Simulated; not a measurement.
The system is Ta2CN.

```xyz
4
Lattice="3.1468 0.0000 0.0000 0.0000 3.1468 0.0000 0.0000 0.0000 4.4577" Properties=species:S:1:pos:R:3 pbc="T T T"
Ta    1.5734    1.5734    2.2288
Ta    0.0000    0.0000    0.0000
N     1.5734    1.5734    0.0000
C     0.0000    0.0000    2.2288
```

The cell comes from a database or a generator and needn't be the stable form of this composition.

Base run:

```yaml
Program: an electronic-structure code
Functional: LDA
Potentials_or_basis: built-in PAW
Cutoff: 420 eV
Density_cutoff: 1680 eV
k_mesh: 8 × 8 × 6
Occupations: fermi-dirac, width 0.05 eV
Spin: no spin polarisation
```

Its results: band gap on the k mesh none (metal or under the smearing width); pressure -16.3 GPa.

Task: The run is repeated on the same cell with these changes: functional from LDA to r2SCAN; cutoff from 420 eV to 500 eV; density cutoff from 1680 eV to 2000 eV. What comes out?

Result: Band gap on the k mesh none (metal or under the smearing width); pressure -5.6 GPa.

Caveats: the PAW data sets come from PBE, with cores solved anew for the run's functional, which leaves a small shift of forces and pressure.

Not every run made on this cell is shown here.

Wall times with 4 atoms in the input: LDA band structure, 3.6 s; r2SCAN band structure, 6.2 s. They ran on 2 threads of Intel Xeon Platinum 8375C (Ice Lake). Each time covers all that its run computed. The hosts were shared, so the times are rough. The program was a development build.
